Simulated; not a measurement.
**Ga2Pt, one cell by several methods**

```xyz
3
Lattice="0.0000 2.9555 2.9555 2.9555 0.0000 2.9555 2.9555 2.9555 0.0000" Properties=species:S:1:pos:R:3 pbc="T T T"
Ga    1.4777    1.4777    1.4777
Ga    4.4332    4.4332    4.4332
Pt    0.0000    0.0000    0.0000
```

Atom numbers follow the list: Ga1, Ga2, Pt3.

The cell is COD entry 9009033, as deposited and not checked against the literature; nothing was relaxed.

Spin–orbit coupling is left out, though it moves levels of the heavy atoms by tenths of an eV or more.

Methods: DFT, PBEsol, PAW with the program's default frozen-core files, scalar-relativistic; DFT, PBEsol, all-electron PAW with datasets made for the crystal, scalar-relativistic; DFT, PBEsol, all-electron LAPW, scalar-relativistic.

For PAW: a Γ-centred 12×12×12 k mesh, Fermi–Dirac smearing of 0.05 eV, cutoff 420 eV, no spin polarisation; the PAW files were made with PBE, and the program remakes their frozen cores for this functional. The crystal-made all-electron datasets (AE datasets) take a cutoff of 300 eV at this cell. LAPW targets a basis error of 1 meV/atom. The runs share mesh, smearing and spin set-up. Plane-wave (PAW) pressures include the program's estimate of the Pulay term.

Stress and pressure are positive in compression.

Levels count from the Fermi level.

```tsv
quantity	PAW	AE datasets	LAPW
pressure (GPa)	?	0.62	0.63
highest filled level at K (eV)	-0.716	-0.716	-0.716
lowest empty level at K (eV)	2.761	2.763	2.763
highest filled level at W (eV)	-0.955	-0.954	-0.954
lowest empty level at W (eV)	4.909	4.911	4.911
highest filled level at X (eV)	-1.871	-1.872	-1.872
lowest empty level at X (eV)	1.919	1.922	1.922
```

Q: Fill in "PAW" for the row "pressure (GPa)".

A: 0.58.

Cost: 3 timed runs behind this (inputs of 3 atoms) took 36 s to 2.4 min of wall time each, on one thread of Arm Neoverse V1. Launch command: `dft run input.yaml --threads 1 --pin off --max-ram 4096MiB --backend cpu --events-out ev --progress --plain --runs-dir out`. The hosts were shared, so the times are rough. The program was a development build.
